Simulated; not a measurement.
CrB$_{2}$: one input, then a changed one

The geometry is COD entry 1510641, unchecked; take it as a test cell.

First run: DFT, PBE, PAW with the program's default frozen-core files, scalar-relativistic.

Command: `dft run input.yaml --threads 1 --pin off --max-ram 6144MiB --backend cpu --events-out ev --progress --plain --runs-dir out` The run took 28 s on 1 thread of Arm Neoverse V2, on a shared host, peak memory 0.44 GiB.

```yaml
crystal:
  lattice:
    - [2.9700019705, 0.0, 0.0]
    - [-1.4850009853, 2.5720971558, 0.0]
    - [0.0, 0.0, 3.07]
  atoms:
    - { symbol: Cr, position: [0.0, 0.0, 0.0], spin: 3.0 }
    - { symbol: B, position: [0.3333333333, 0.6666666667, 0.5] }
    - { symbol: B, position: [0.6666666667, 0.3333333333, 0.5] }
magnetization:
  spin_polarized: true
kpoints:
  mp_grid: { grid: [14, 14, 12] }
  band_path:
    path:
      - [0.0, 0.0, 0.0]
      - [0.5, 0.0, 0.0]
      - [0.3333333333, 0.3333333333, 0.0]
      - [0.0, 0.0, 0.0]
      - [0.0, 0.0, 0.5]
      - [0.5, 0.0, 0.5]
      - [0.3333333333, 0.3333333333, 0.5]
      - [0.0, 0.0, 0.5]
      - [0.5, 0.0, 0.5]
    npoints: 14
scf:
  occupations: { method: fermi_dirac, width: 0.05 }
hamiltonian:
  xc: pbe
  pseudopotentials: { kind: paw }
output:
  forces: true
  stress: true
  eigenvalues: true
  efg: { contact_densities: true }
  populations: true
  bader: true
  dos: { projected: true, de: 0.2, e_range: [-14, 8] }
  write_density: true
  write_potential: true
  elf: true
  volumetric_format: npy
```

Result: converged; pressure -4.51 GPa; moment 1.22 μB; 11 SCF iterations.

The input is then changed:

```diff
@@ -5,11 +5,9 @@
     - [0.0, 0.0, 3.07]
   atoms:
-    - { symbol: Cr, position: [0.0, 0.0, 0.0], spin: 3.0 }
+    - { symbol: Cr, position: [0.0, 0.0, 0.0] }
     - { symbol: B, position: [0.3333333333, 0.6666666667, 0.5] }
     - { symbol: B, position: [0.6666666667, 0.3333333333, 0.5] }
-magnetization:
-  spin_polarized: true
 kpoints:
-  mp_grid: { grid: [14, 14, 12] }
+  mp_grid: { grid: [5, 5, 4] }
   band_path:
     path:
@@ -35,9 +33,3 @@
   efg: { contact_densities: true }
   populations: true
-  bader: true
-  dos: { projected: true, de: 0.2, e_range: [-14, 8] }
-  write_density: true
-  write_potential: true
-  elf: true
-  volumetric_format: npy
```

Predict the outcome of the changed run.

It converged; pressure -8.78 GPa; no gap on the k mesh; 6 SCF iterations.

The results part of its log:

```
SCF 1 converged in 6 iterations: F = -3690.533053 eV  dr2 = 2.73e-9
  greatest PAW one-centre occupation: 1.000 electrons in one spin orbital (limit 2), on the Cr atom at site 0 (counted from 0), in its partial waves of l = 0
NSCF: frozen V_eff on 113 k-points
SCF converged after 6 iterations
Free energy (F): -3690.533053 eV
Harris-Foulkes:  -3690.533053 eV  (|F-HF|=2.01e-9)
Internal energy: -3690.501454 eV  (E = F + TS)
E sigma→0 (E₀):  -3690.517253 eV
Entropy (-TS):   -0.031600 eV (-10.533 meV/atom)
Fermi energy:    16.638514 eV
--- Per-component energies (eV) ---
  E_band       = -140.204639
  E_kinetic    = 445.097798
  E_local      = -1461.960012  (includes V_loc(G=0)·N_el)
  E_nonlocal   = 101.215428
  E_hartree    = 638.742005
  E_xc         = -205.685404
  E_vxc        = -256.823399  (∫ρ·V_xc dr)
  E_paw        = -1352.558767  (= ΣΔE_a)
  E_vpaw       = -245.216616  (= ΣTr[D̂ρ^β])
  E_aug_tail   = 0.000407  (compensation charges beyond the density's cutoff)
  E_ewald      = -1855.352909
  E_smearing   = -0.031600  (= −TS)
  E_closure    = -0.000000  (closes the sum)
  Σ components = -3690.533053   (vs F -3690.533053, Δ=0.00e0)
--- Forces (eV/Å), atoms counted from 1 ---
  atom   1  Cr     0.00000000    -0.00000000     0.00000000
  atom   2  B     -0.00000000    -0.00000000     0.00000000
  atom   3  B     -0.00000000     0.00000000     0.00000000
  max |Σ_I F_I| component: 7.40e-17 eV/Å
--- Stress (GPa, compression-positive) ---
       -7.797671       0.000000       0.000000
        0.000000      -7.797671       0.000000
        0.000000       0.000000     -10.743289
  P = ⅓ Tr σ = -8.7795 GPa (-87.795 kbar)
--- PAW observables at the nuclei: V_zz in 10²¹ V/m², potentials from the cell's mean, atoms counted from 1 ---
  atom   1  Cr V_zz =    +1.366673   η = 0.0000   by run symmetry: allowed
            electrostatic potential = -2863.577005 V   contact ρ = 76320.087346 e/Å³
  atom   2  B  V_zz =    +0.562263   η = 0.0000   by run symmetry: allowed
            electrostatic potential = -332.250430 V   contact ρ = 486.106135 e/Å³
  atom   3  B  V_zz =    +0.562263   η = 0.0000   by run symmetry: allowed
            electrostatic potential = -332.250430 V   contact ρ = 486.106135 e/Å³
--- Band table (eV; the first three rows and the last of 15) ---
  k-point 0: bands = ["-55.6693", "-27.1175", "-26.9222", "-26.9222", "1.7714", "12.8510", "12.8510", "13.2502", "13.7136", "16.3148", "16.3148", "18.8303", "18.8303", "21.7547"]
  k-point 1: bands = ["-55.6658", "-27.1665", "-26.9180", "-26.9180", "2.5840", "9.9807", "13.5331", "13.5331", "15.3616", "15.3616", "15.6127", "17.6944", "17.6944", "23.3567"]
  k-point 2: bands = ["-55.6622", "-27.2153", "-26.9137", "-26.9137", "3.8997", "7.5594", "14.6866", "14.6866", "15.2457", "15.2457", "15.5544", "15.5544", "16.4799", "23.0603"]
  k-point 14: bands = ["-55.6411", "-27.1802", "-27.0608", "-26.9896", "6.5713", "7.9151", "10.1439", "12.0267", "12.0559", "16.9051", "17.7499", "18.6927", "18.8700", "19.7871"]
--- Löwdin populations: 3 sites ---
  site symbol       q [e]
     0     Cr     13.3062
     1      B      3.3264
     2      B      3.3264
  spilling = 0.002052 (of n_electrons = 20.000000)
```
